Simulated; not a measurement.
Input and command of a plane-wave DFT calculation:

```yaml
crystal:
  lattice:
    - [-2.0444561372, 3.5411019035, -6.8296943621]
    - [-2.0444561372, 3.5411019035, 6.8296943621]
    - [8.177824549, 0.0, 0.0]
  atoms:
    - { symbol: Zn, position: [0.838208288, 0.8284583786, 0.1666666667] }
    - { symbol: Zn, position: [0.338208288, 0.3284583786, 0.1666666667] }
    - { symbol: Zn, position: [0.838208288, 0.8284583786, 0.6666666667] }
    - { symbol: Zn, position: [0.338208288, 0.3284583786, 0.6666666667] }
    - { symbol: Cd, position: [0.2412125497, -0.2412125497, 0.5] }
    - { symbol: Cd, position: [0.2412125497, 0.7587874503, 0.0] }
    - { symbol: Cd, position: [0.7412125497, 0.2587874503, 0.0] }
    - { symbol: Se, position: [0.1569463762, 0.5097202905, 0.1666666667] }
    - { symbol: Se, position: [0.6569463762, 0.0097202905, 0.1666666667] }
    - { symbol: Se, position: [0.1569463762, 0.5097202905, 0.6666666667] }
    - { symbol: Se, position: [0.6569463762, 0.0097202905, 0.6666666667] }
    - { symbol: S, position: [0.0542994528, 0.9457005472, 0.5] }
    - { symbol: S, position: [0.5542994528, 0.4457005472, 0.5] }
    - { symbol: S, position: [0.0542994528, 0.9457005472, 0.0] }
    - { symbol: S, position: [0.5542994528, 0.4457005472, 0.0] }
basis:
  ecutwfc: 420
kpoints:
  mp_grid: { grid: [4, 4, 4] }
hamiltonian:
  xc: pbe
scf:
  occupations: { method: gaussian, width: 0.05 }
output:
  forces: true
  stress: true
  eigenvalues: true
relax:
  adjacent_minimum: "off"
  f_tol: 0.02
  max_steps: 50
```

```bash
dft run input.yaml --threads 4 --pin off --max-ram 9216MiB --backend cpu --events-out ev --progress --plain --runs-dir out
```

Processor: Arm Neoverse V2, 4 threads, on a host shared with other jobs.

Question: How long does it run, and how much memory does it take?

Answer: About 2.5 min on 4 threads of Arm Neoverse V2, with other jobs on the host, peak memory 1.8 GiB. It solves 118 bands at 24 k points (the mesh reduced by the symmetry that the task leaves, which can be less than the crystal's) with about 7793 plane waves, in 39 SCF iterations over 5 ionic steps.
